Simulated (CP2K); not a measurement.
# HfO2 (Fm-3m) in CP2K: notebook, part 2 of 3

CP2K 2026.2. The steps go on from the part before.

## Step 3: Band structure, PBE

hfo2_bands.inp

```
&GLOBAL
  PROJECT hfo2_bands
  RUN_TYPE ENERGY_FORCE
  PRINT_LEVEL LOW
&END GLOBAL
&FORCE_EVAL
  METHOD QS
  STRESS_TENSOR ANALYTICAL
  &DFT
    BASIS_SET_FILE_NAME BASIS_MOLOPT
    POTENTIAL_FILE_NAME GTH_POTENTIALS
    &MGRID
      CUTOFF 700
      REL_CUTOFF 60
      NGRIDS 4
    &END MGRID
    &QS
      METHOD GPW
      EPS_DEFAULT 1.0E-10
    &END QS
    &KPOINTS
      SCHEME MONKHORST-PACK 9 9 9
      GAMMA_CENTERED T
      SYMMETRY T
      SYMMETRY_BACKEND SPGLIB
    &END KPOINTS
    &SCF
      SCF_GUESS ATOMIC
      EPS_SCF 1.0E-6
      MAX_SCF 100
      ADDED_MOS 15
      CHOLESKY OFF
      EPS_EIGVAL 1.0E-7
      &DIAGONALIZATION ON
        ALGORITHM STANDARD
      &END DIAGONALIZATION
      &MIXING ON
        METHOD BROYDEN_MIXING
        ALPHA 0.4
        BETA 1.5
        NBUFFER 8
      &END MIXING
      &SMEAR ON
        METHOD FERMI_DIRAC
        ELECTRONIC_TEMPERATURE [K] 580.226
      &END SMEAR
    &END SCF
    &XC
      &XC_FUNCTIONAL PBE
      &END XC_FUNCTIONAL
    &END XC
    &PRINT
      &KPOINTS ON
      &END KPOINTS
      &MULLIKEN ON
      &END MULLIKEN
      &MO ON
        ENERGIES T
        OCCUPATION_NUMBERS T
        &EACH
          QS_SCF 0
        &END EACH
        ADD_LAST NUMERIC
      &END MO
      &BAND_STRUCTURE
        FILE_NAME bands.bs
        ADDED_MOS 4
        &KPOINT_SET
          UNITS B_VECTOR
          NPOINTS 8
          SPECIAL_POINT GAMMA 0.00000000 0.00000000 0.00000000
          SPECIAL_POINT X 0.50000000 0.00000000 0.50000000
          SPECIAL_POINT W 0.50000000 0.25000000 0.75000000
          SPECIAL_POINT K 0.37500000 0.37500000 0.75000000
          SPECIAL_POINT GAMMA 0.00000000 0.00000000 0.00000000
          SPECIAL_POINT L 0.50000000 0.50000000 0.50000000
          SPECIAL_POINT U 0.62500000 0.25000000 0.62500000
          SPECIAL_POINT W 0.50000000 0.25000000 0.75000000
          SPECIAL_POINT L 0.50000000 0.50000000 0.50000000
          SPECIAL_POINT K 0.37500000 0.37500000 0.75000000
        &END KPOINT_SET
        &KPOINT_SET
          UNITS B_VECTOR
          NPOINTS 8
          SPECIAL_POINT U 0.62500000 0.25000000 0.62500000
          SPECIAL_POINT X 0.50000000 0.00000000 0.50000000
        &END KPOINT_SET
      &END BAND_STRUCTURE
    &END PRINT
  &END DFT
  &SUBSYS
    &CELL
      A 3.6168511858 0.0000000000 0.0000000000
      B 1.8084255929 3.1322850086 0.0000000000
      C 1.8084255929 1.0440950029 2.9531466269
      PERIODIC XYZ
    &END CELL
    &COORD
      Hf  0.0000000000 0.0000000000 0.0000000000
      O   5.4252767787 3.1322850086 2.2148599702
      O   1.8084255929 1.0440950029 0.7382866567
    &END COORD
    &KIND Hf
      BASIS_SET DZVP-MOLOPT-SR-GTH-q12
      POTENTIAL GTH-PBE-q12
    &END KIND
    &KIND O
      BASIS_SET DZVP-MOLOPT-SR-GTH-q6
      POTENTIAL GTH-PBE-q6
    &END KIND
    &PRINT
      &ATOMIC_COORDINATES ON
      &END ATOMIC_COORDINATES
      &CELL ON
      &END CELL
    &END PRINT
  &END SUBSYS
  &PRINT
    &FORCES ON
    &END FORCES
    &STRESS_TENSOR ON
    &END STRESS_TENSOR
  &END PRINT
&END FORCE_EVAL
```

Potentials or basis: GTH_POTENTIALS Hf GTH-PBE-q12, O GTH-PBE-q6; DZVP-MOLOPT-SR-GTH basis.

Command:

```console
OMP_NUM_THREADS=1 cp2k.psmp -i hfo2_bands.inp -o hfo2_bands.out
```

hfo2_bands.out:

```text

 CP2K| version string:                                       CP2K version 2026.2
 CP2K| Input file name                                            hfo2_bands.inp

 GLOBAL| Force Environment number                                              1
 GLOBAL| Basis set file name                                        BASIS_MOLOPT
 GLOBAL| Potential file name                                      GTH_POTENTIALS
 GLOBAL| MM Potential file name                                     MM_POTENTIAL
 GLOBAL| Coordinate file name                                      __STD_INPUT__
 GLOBAL| Method name                                                        CP2K
 GLOBAL| Project name                                                 hfo2_bands
 GLOBAL| Run type                                                   ENERGY_FORCE
 GLOBAL| FFT library                                                       FFTW3
 GLOBAL| Diagonalization library                                       ScaLAPACK
 GLOBAL| Cholesky decomposition library                                ScaLAPACK
 GLOBAL| DGEMM library                                                      BLAS
 GLOBAL| Direct generalized diagonalization requested                          F
 GLOBAL| Matrix multiplication library                                 ScaLAPACK
 GLOBAL| Global print level                                                  LOW
 GLOBAL| Total number of message passing processes                             1
 GLOBAL| Number of threads for this process                                    1
 GLOBAL| CPU model name                                                  UNKNOWN

 CELL| Volume [angstrom^3]:                                            33.456224
 CELL| Vector a [angstrom]:       3.617     0.000     0.000   |a| =     3.616851
[... 659 lines left out ...]
 KPOINTS| Number of k-points in set    1                                      73
 KPOINTS| In units of b-vector [2pi/Bohr]
 KPOINTS| Special point     1       GAMMA     0.000000     0.000000     0.000000
 KPOINTS| Special point     2           X     0.500000     0.000000     0.500000
 KPOINTS| Special point     3           W     0.500000     0.250000     0.750000
 KPOINTS| Special point     4           K     0.375000     0.375000     0.750000
 KPOINTS| Special point     5       GAMMA     0.000000     0.000000     0.000000
 KPOINTS| Special point     6           L     0.500000     0.500000     0.500000
 KPOINTS| Special point     7           U     0.625000     0.250000     0.625000
 KPOINTS| Special point     8           W     0.500000     0.250000     0.750000
 KPOINTS| Special point     9           L     0.500000     0.500000     0.500000
 KPOINTS| Special point    10           K     0.375000     0.375000     0.750000
 KPOINTS| Number of k-points in set    2                                       9
 KPOINTS| In units of b-vector [2pi/Bohr]
 KPOINTS| Special point     1           U     0.625000     0.250000     0.625000
 KPOINTS| Special point     2           X     0.500000     0.000000     0.500000

 ENERGY| Total FORCE_EVAL ( QS ) energy [hartree]            -81.559226732766049

 FORCES| Atomic forces [hartree/bohr]
 FORCES|   Atom     x               y               z               |f|
 FORCES|      1 -3.05285184E-10  2.85611561E-08  1.74498735E-08   3.34713448E-08
 FORCES|      2 -4.53403345E-09  9.99782438E-08  8.25818084E-09   1.00421134E-07
 FORCES|      3  4.84009801E-09 -1.28536634E-07 -2.57092775E-08   1.31171872E-07
 FORCES| Sum     7.79374635E-13  2.76550478E-12 -1.22319004E-12
 FORCES| Total atomic force                                       3.12276086E-12

 STRESS| Analytical stress tensor [bar]
 STRESS|                        x                   y                   z
 STRESS|      x       -9.28516380398E+04   3.46269425419E+00   2.45518538811E+00
 STRESS|      y        3.46269425419E+00  -9.28578086009E+04   1.06380822657E+00
 STRESS|      z        2.45518538811E+00   1.06380822657E+00  -9.28568756169E+04
 STRESS| 1/3 Trace                                            -9.28554407525E+04
 STRESS| Determinant                                          -8.00611945747E+14

 STRESS| Eigenvectors and eigenvalues of the analytical stress tensor [bar]
 STRESS|                        1                   2                   3
 STRESS| Eigenvalues  -9.28593617869E+04  -9.28578025120E+04  -9.28491579587E+04
 STRESS|      x          -0.414211553494     -0.290476474683      0.862584608376
 STRESS|      y           0.909967787329     -0.152655588156      0.385557904118
 STRESS|      z           0.019682859952      0.944626745895      0.327555943258
```

bands.bs:

```text
# Set 1: 10 special points, 73 k-points, 31 bands
#  Special point 1          0.00000000     0.00000000     0.00000000  GAMMA
#  Special point 2          0.50000000     0.00000000     0.50000000  X
#  Special point 3          0.50000000     0.25000000     0.75000000  W
#  Special point 4          0.37500000     0.37500000     0.75000000  K
#  Special point 5          0.00000000     0.00000000     0.00000000  GAMMA
#  Special point 6          0.50000000     0.50000000     0.50000000  L
#  Special point 7          0.62500000     0.25000000     0.62500000  U
#  Special point 8          0.50000000     0.25000000     0.75000000  W
#  Special point 9          0.50000000     0.50000000     0.50000000  L
#  Special point 10         0.37500000     0.37500000     0.75000000  K
#  Point 1      Spin 1:     0.00000000     0.00000000     0.00000000       0.01369863
#   Band    Energy [eV]     Occupation
       1   -51.01762008     2.00000000
       2   -21.31813319     2.00000000
       3   -21.31813312     2.00000000
       4   -21.31813303     2.00000000
       5    -9.86315521     2.00000000
       6    -7.05474730     2.00000000
[... 1442 lines left out ...]
      30    50.12710799     0.00000000
      31    55.65734775     0.00000000
#  Point 45     Spin 1:     0.56250000     0.37500000     0.56250000       0.01369863
#   Band    Energy [eV]     Occupation
       1   -51.00304154     2.00000000
       2   -21.64833519     2.00000000
       3   -21.44616788     2.00000000
       4   -21.37747834     2.00000000
       5    -8.49641783     2.00000000
       6    -7.87602928     2.00000000
       7     3.85265876     2.00000000
       8     4.75751577     2.00000000
       9     4.80886931     2.00000000
      10     6.52298618     2.00000000
      11
```

Results:

| Quantity | Value |
| --- | --- |
| Free energy | -2219.3394 eV |
| Pressure | -9.3 GPa |
| Band gap on the k mesh | 3.94 eV, indirect (least direct gap 4.16 eV) |
| Band gap along the path | 3.89 eV, indirect (least direct gap 3.95 eV) |
| Mulliken charges | Hf +1.50; O -0.75 e |

Levels at the corners of the path, in eV from the valence-band top:
| point | band 9 | band 10 | band 11 | band 12 | band 13 | band 14 | band 15 | band 16 |
| --- | --- | --- | --- | --- | --- | --- | --- | --- |
| Γ | -5.16 | -0.56 | -0.56 | -0.56 | 3.89 | 3.89 | 5.86 | 10.14 |
| X | -3.38 | -1.44 | -1.44 | 0.00 | 3.95 | 5.40 | 6.46 | 7.99 |
| W | -2.47 | -2.47 | -1.31 | -0.19 | 4.93 | 5.09 | 6.90 | 6.90 |
| K | -3.25 | -2.14 | -1.24 | -0.32 | 4.43 | 5.35 | 6.75 | 7.35 |
| Γ | -5.16 | -0.56 | -0.56 | -0.56 | 3.89 | 3.89 | 5.86 | 10.14 |
| L | -2.94 | -2.66 | -1.78 | -1.78 | 4.56 | 4.56 | 6.77 | 9.17 |
| U | -3.25 | -2.14 | -1.24 | -0.32 | 4.43 | 5.35 | 6.75 | 7.35 |
| W | -2.47 | -2.47 | -1.31 | -0.19 | 4.93 | 5.09 | 6.90 | 6.90 |
| L | -2.94 | -2.66 | -1.78 | -1.78 | 4.56 | 4.56 | 6.77 | 9.17 |
| K | -3.25 | -2.14 | -1.24 | -0.32 | 4.43 | 5.35 | 6.75 | 7.35 |
| U | -3.25 | -2.14 | -1.24 | -0.32 | 4.43 | 5.35 | 6.75 | 7.35 |
| X | -3.38 | -1.44 | -1.44 | 0.00 | 3.95 | 5.40 | 6.46 | 7.99 |

Caveat: Mulliken charges move with the basis; spin-orbit coupling is left out, which moves the levels of the heavy elements; the basis of atomic orbitals isn't converged, which shifts pressures, moduli and gaps.

[end of part 2 of 3]
